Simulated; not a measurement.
**Molecular dynamics of CdAu**

Level of theory: DFT, PBE, scalar-relativistic, no spin polarisation; plane waves to 420 eV with PAW datasets, 2×2×3 k-mesh, Gaussian smearing of 0.05 eV. The datasets are the program's generated set soft_2.

The chain of runs began from a cell as deposited in COD, expanded in volume. The relaxation kept the space group but changed the cell's proportions, one axis by 4 % at equal volume, so the results may not describe the measured structure.

A 2×2×1 supercell of the relaxed crystal (16 atoms) starts from its ideal positions with Maxwell–Boltzmann velocities for 1600 K; NVT with a Langevin thermostat, time step 1.5 fs.

```xyz
16
Lattice="9.530 0.000 0.000 0.000 6.722 0.000 0.000 0.000 4.854" Properties=species:S:1:pos:R:3 pbc="T T T"
Cd    1.191    0.000    1.397
Cd    3.574    0.000    3.457
Au    1.191    1.681    3.856
Au    3.574    1.681    0.998
Cd    1.191    3.361    1.397
Cd    3.574    3.361    3.457
Au    1.191    5.042    3.856
Au    3.574    5.042    0.998
Cd    5.956    0.000    1.397
Cd    8.338    0.000    3.457
Au    5.956    1.681    3.856
Au    8.338    1.681    0.998
Cd    5.956    3.361    1.397
Cd    8.338    3.361    3.457
Au    5.956    5.042    3.856
Au    8.338    5.042    0.998
```

Q: How do temperature, potential energy and pressure develop over the first steps?

A: Kinetic energy flows into the lattice: the temperature goes from 1500 K to a minimum of 876 K at 37.5 fs and stands at 1103 K after 60 fs, with the potential energy 71 meV/atom over the start. Starting from the bottom of their wells, the modes swing together and trade kinetic for potential energy, and the thermostat adds or takes energy besides: kinetic plus potential energy has changed by 19 meV/atom at the last step. On so few atoms its random kicks make the temperature jump from step to step. The run is far too short for thermal averages. The temperature counts 3N degrees of freedom, and the pressure holds the kinetic part.

```tsv
t (fs)	T (K)	E_pot − E_pot(0) (meV/atom)	P (GPa)	rms shift (Å)
0.0	1500	0.0	1.06	0.000
6.0	1369	1.9	1.02	0.030
12.0	1078	6.6	0.98	0.058
18.0	1095	13.4	1.23	0.083
24.0	1177	22.8	1.64	0.107
30.0	1060	33.1	1.99	0.130
36.0	1004	42.3	2.35	0.150
42.0	940	50.7	2.70	0.167
48.0	992	57.9	3.09	0.183
54.0	1117	63.7	3.48	0.198
60.0	1103	70.6	3.82	0.213
```

Positions (Å) and forces (eV/Å) at t = 49.5 fs:

```xyz
16
Lattice="9.530 0.000 0.000 0.000 6.722 0.000 0.000 0.000 4.854" Properties=species:S:1:pos:R:3:forces:R:3 pbc="T T T"
Cd    1.255   -0.104    1.633   -0.919    0.592   -1.132
Cd    3.516   -0.010    3.144    0.999   -0.345    1.499
Au    1.364    1.660    3.904   -0.403    0.074    0.069
Au    3.534    1.682    1.017    0.156    0.171   -0.758
Cd    1.065    3.287    1.360    0.072   -0.054    0.246
Cd    3.770    3.256    3.364   -0.817    0.327    0.396
Au    1.205    5.054    3.905    0.088   -0.111    0.284
Au    3.365    4.932    0.958    0.692   -0.175   -0.410
Cd    6.058    0.061    1.547   -0.651   -0.082   -0.406
Cd    8.244   -0.013    3.482    0.375    0.331    0.516
Au    6.001    1.766    4.026    0.072   -0.319   -0.248
Au    8.287    1.731    0.896    0.400   -0.024    0.359
Cd    5.947    3.387    1.499    0.244    0.266   -0.317
Cd    8.456    3.482    3.480   -0.287   -0.378    0.167
Au    5.876    5.039    3.870    0.035    0.182    0.410
Au    8.363    5.220    1.178   -0.057   -0.456   -0.673
```

It ran for 5.8 min on 8 threads of Arm Neoverse V2, with other jobs on the host, peak memory 2.1 GiB.

Spin–orbit coupling, which matters for such heavy elements, is left out. The k-mesh is coarse, so small energy differences aren't converged.
